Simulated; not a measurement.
KH4O2F: a ladder of calculations

Cell of run 1: a Materials Project structure (computed, not necessarily an observed phase).

```cif
data_KH4O2F
_symmetry_space_group_name_H-M 'Pmc2_1'
_symmetry_Int_Tables_number 26
_cell_length_a 4.1265
_cell_length_b 5.1936
_cell_length_c 8.8560
_cell_angle_alpha 90.000
_cell_angle_beta 90.000
_cell_angle_gamma 90.000
loop_
_atom_site_label
_atom_site_type_symbol
_atom_site_symmetry_multiplicity
_atom_site_Wyckoff_symbol
_atom_site_fract_x
_atom_site_fract_y
_atom_site_fract_z
K K 2 b 0.5000 0.6083 0.5000
H3 H 4 c 0.3101 0.9008 0.1801
H5 H 2 a 0.0000 0.2259 0.2918
H6 H 2 a 0.0000 0.1393 0.4627
O11 O 2 b 0.5000 0.7971 0.2115
O12 O 2 a 0.0000 0.2921 0.3963
F F 2 a 0.0000 0.0924 0.1109
```

One atom of each set is listed.

All runs are DFT with the program (plane waves and PAW, scalar-relativistic unless spin–orbit coupling is named, Γ-centred meshes, Fermi–Dirac smearing where given) in this cell.

Run 1: PBE, atoms as given; 420 eV, 6×5×3 k-points, smearing 0.02 eV.
Run 2: r2SCAN, atoms as given; 500 eV, 6×5×3 k-points, smearing 0.02 eV.
Run 3: PBE, gradients read without the response of the cores, atoms as given; 420 eV, 6×5×3 k-points, smearing 0.02 eV.

```tsv
run	H3 V_zz (η)	H5 V_zz (η)	O11 V_zz (η)	O12 V_zz (η)	F V_zz (η)
1	3.25 (0.13)	3.37 (0.12)	-13.27 (0.84)	-13.55 (0.85)	1.22 (0.13)
2	?	?	?	?	?
3	3.25 (0.13)	3.37 (0.12)	-13.63 (0.84)	-13.91 (0.85)	1.25 (0.13)
```

V_zz in 10²¹ V/m²; 5 of the 7 sets of like atoms are followed.

(1) Estimate the row of run 2.

Results:

(1) H3: 3.15 (0.14); H5: 3.27 (0.13); O11: -13.65 (0.84); O12: -13.88 (0.85); F: 1.13 (0.05). It lies nearest to run 3, from whose tensors on these sites it differs by 0.12 at most (largest principal value of the difference, on F). Taken one at a time, the functional (r2SCAN with its higher cutoff) moves the tensors on these sites by up to 0.38 (largest principal value of the change, on O11), the response of the cores by 0.37 (O12).

The lattice is static: at room temperature water may turn and average the couplings of its hydrogen. In run 2 the atoms aren't at the calculated equilibrium (largest force 0.53 eV/Å).

Run times: 3 timed runs behind this (inputs of 16 atoms) took 8.4 to 19 s of wall time each, on one thread of AMD EPYC 9R45 (Zen 5). Launch command: `dft run input.yaml --threads 1 --pin off --max-ram 2560MiB --backend cpu --events-out ev --progress --plain --runs-dir out`. The hosts were shared, so the times are rough. The program was a development build.
